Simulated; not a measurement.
**ZrS: random displacements**

Method: DFT PBE, scalar-relativistic, plane waves, PAW. The runs took a 300 eV cutoff, a Γ-centred 6×6×6 mesh and Gaussian smearing (0.15 eV). The mesh is coarse. The cutoff lies under the one recommended for these potentials. No spin polarisation. Energies are free energies at this smearing, counted from the undisturbed cell; pressure is positive in compression.

The starting cell (as given, not relaxed at this level, and it needn't be the usual structure):

```
Zr S
1.0
     5.25000    0.00000    0.00000
     0.00000   -5.25000    0.00000
     0.00000    0.00000   -5.25000
Zr S
4 4
Direct
  0.00000 0.50000 0.50000
  0.50000 0.00000 0.50000
  0.50000 0.50000 0.00000
  0.00000 0.00000 0.00000
  0.50000 0.00000 0.00000
  0.00000 0.50000 0.00000
  0.00000 0.00000 0.50000
  0.50000 0.50000 0.50000
```

The atoms are displaced (Å, in the unstrained cell):

```
atom ux uy uz
 Zr1   0.517  -0.165   0.464
 Zr2  -0.331   0.194   0.152
 Zr3   0.311  -0.031  -0.029
 Zr4  -0.238  -0.139   0.102
  S5   0.108   0.015  -0.373
  S6  -0.017   0.187  -0.183
  S7  -0.057   0.021  -0.123
  S8  -0.293  -0.082  -0.009
```

The cell is not strained.

What are the energy change, the stress and the forces?

ΔE = 1145.5 meV/atom; stress (xx, yy, zz, yz, xz, xy; compression positive) (53.50, 9.98, 32.81, 1.83, -8.87, -0.06) GPa.
| atom | Fx (eV/Å) | Fy | Fz |
| --- | --- | --- | --- |
| Zr1 | -17.35 | -0.75 | -4.13 |
| Zr2 | 2.28 | -1.98 | -5.52 |
| Zr3 | -3.14 | -0.37 | 0.07 |
| Zr4 | 2.74 | 2.72 | -1.47 |
| S5 | -1.67 | -0.71 | 6.25 |
| S6 | 0.97 | -1.17 | 7.93 |
| S7 | -2.22 | -0.88 | 1.51 |
| S8 | 18.39 | 3.13 | -4.65 |

Cost: 1 run of about 0.75 core-minutes, on Arm Neoverse V2 (shared hosts).